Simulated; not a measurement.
Write the native input for the program that does the following.

* Task: band structure
* Functional: LDA
* Potentials or basis: built-in PAW
* Cutoff: 420 eV (not typed: the program's choice for these potentials)
* k mesh: 7 × 7 × 7
* Occupations: fermi-dirac, width 0.05 eV
* Spin: no spin polarisation
* Path: [["G", "X", "W", "K", "G", "L", "U", "W", "L", "K"], ["U", "X"]]
* Points for each segment of the path: 14

LaTe:

```xyz
2
Lattice="0.0000 3.2180 3.2180 3.2180 0.0000 3.2180 3.2180 3.2180 0.0000" Properties=species:S:1:pos:R:3 pbc="T T T"
La    0.0000    0.0000    0.0000
Te    3.2180    3.2180    3.2180
```

One way to write it, as run:

input.yaml

```yaml
crystal:
  lattice:
    - [0.0, 3.218, 3.218]
    - [3.218, 0.0, 3.218]
    - [3.218, 3.218, 0.0]
  atoms:
    - { symbol: La, position: [0.0, 0.0, 0.0] }
    - { symbol: Te, position: [0.5, 0.5, 0.5] }
hamiltonian:
  xc: lda
  pseudopotentials: { kind: paw }
kpoints:
  mp_grid: { grid: [7, 7, 7] }
  band_path:
    path:
      - [[0.0, 0.0, 0.0], [0.5, 0.0, 0.5], [0.5, 0.25, 0.75], [0.375, 0.375, 0.75], [0.0, 0.0, 0.0], [0.5, 0.5, 0.5], [0.625, 0.25, 0.625], [0.5, 0.25, 0.75], [0.5, 0.5, 0.5], [0.375, 0.375, 0.75]]
      - [[0.625, 0.25, 0.625], [0.5, 0.0, 0.5]]
    npoints: 14
scf:
  occupations: { method: fermi_dirac, width: 0.05 }
  n_extra_bands: 6
output:
  forces: true
  stress: true
  eigenvalues: true
  fatbands: true
```

Potentials or basis: built-in PAW.

Command:

```sh
$ dft run input.yaml --threads 2 --pin off --max-ram 5632MiB --backend cpu --events-out ev --progress --plain --runs-dir out
```

It gave:

The pressure is -2.5 GPa and the band gap on the k mesh is none (metal or under the smearing width).

Caveat: spin-orbit coupling is left out, which moves the levels of the heavy elements; the PAW data sets come from PBE, with cores solved anew for the run's functional, which leaves a small shift of forces and pressure.

Run time: 3.7 s on 2 threads of Arm Neoverse V2 (shared host), peak memory 0.36 GiB.
